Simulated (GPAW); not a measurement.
Crystal: As.

```
As
1.0
     2.70368    0.00000    0.00000
     0.00000    2.70368    0.00000
     0.00000    0.00000    2.70368
As
1
Direct
  0.50000 0.50000 0.50000
```

This isn't the form of As at room conditions, which is rhombohedral.

- Program: GPAW 26.7.0
- Task: relaxation of cell and atoms
- Functional: BLYP
- Potentials or basis: PAW data sets generated in the run's folder for this functional
- Cutoff: 600 eV
- Basis: pw
- k mesh: 10 × 10 × 10
- Occupations: fermi-dirac, width 0.05 eV
- Spin: no spin polarisation

At the start: pressure 8.7 GPa; volume 19.76 Å³/atom.

**Question.** How do energy, volume and symmetry change on relaxing?

**Answer.** Over 4 steps the energy falls by 55.0 meV/atom and the volume is 21.97 Å³/atom (+11.2 %); space group Pm-3m (No. 221, to 0.05 Å).

Step by step:
| step | energy change (eV) | largest force (eV/Å) | pressure (GPa) | volume (Å³) |
| --- | --- | --- | --- | --- |
| 1 | 0.0000 | 0.0000 | 8.72 | 19.76 |
| 2 | -0.0381 | 0.0000 | 4.47 | 20.70 |
| 3 | -0.0548 | 0.0000 | 0.44 | 21.83 |
| 4 | -0.0550 | 0.0000 | 0.03 | 21.97 |

Final structure:
```
As
1.0
     2.80068    0.00000    0.00000
     0.00000    2.80068    0.00000
     0.00000    0.00000    2.80068
As
1
Direct
  0.50000 0.50000 0.50000
```

Caveat: the real-space grid changes only in steps as the cell moves.

The BLYP cell relaxation behind this needed 13 s of wall time on one thread of Arm Neoverse V2. The host was shared with other jobs, which can slow a run.
